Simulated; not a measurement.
# Al: equation of state with revPBE+D3(BJ)

Al:

```
CELL_PARAMETERS angstrom
0.00000 2.02481 2.02481
2.02481 0.00000 2.02481
2.02481 2.02481 0.00000
ATOMIC_POSITIONS crystal
Al 0.00000 0.00000 0.00000
```

| Item | Value |
| --- | --- |
| Program | unnamed code |
| Task | equation of state |
| Functional | revPBE |
| Dispersion | D3(BJ) |
| Potentials or basis | SSSP efficiency PAW |
| Cutoff | 408 eV |
| Density cutoff | 4082 eV |
| k mesh | 11 × 11 × 11 |
| Occupations | fermi-dirac, width 0.025 eV |
| Spin | collinear spin, random start |
| Starting moments | [0.12] μB |

The equilibrium volume is 15.44 Å³/atom (rough: see the caveat). The bulk modulus is 94 GPa (rough).

Energy against volume, from the lowest point:
| volume (Å³/atom) | energy (meV/atom) |
| --- | --- |
| 15.607 | 0.00 |
| 15.939 | 3.90 |
| 16.271 | 11.31 |
| 16.603 | 21.84 |
| 16.935 | 35.13 |
| 17.267 | 50.88 |
| 17.599 | 68.81 |

All runs of the series together: 13 s on 1 thread of Arm Neoverse V1 (shared host).

Caveat: the potentials were made for another functional, which shifts forces and pressure; the minimum lies near or beyond the end of the volumes run.
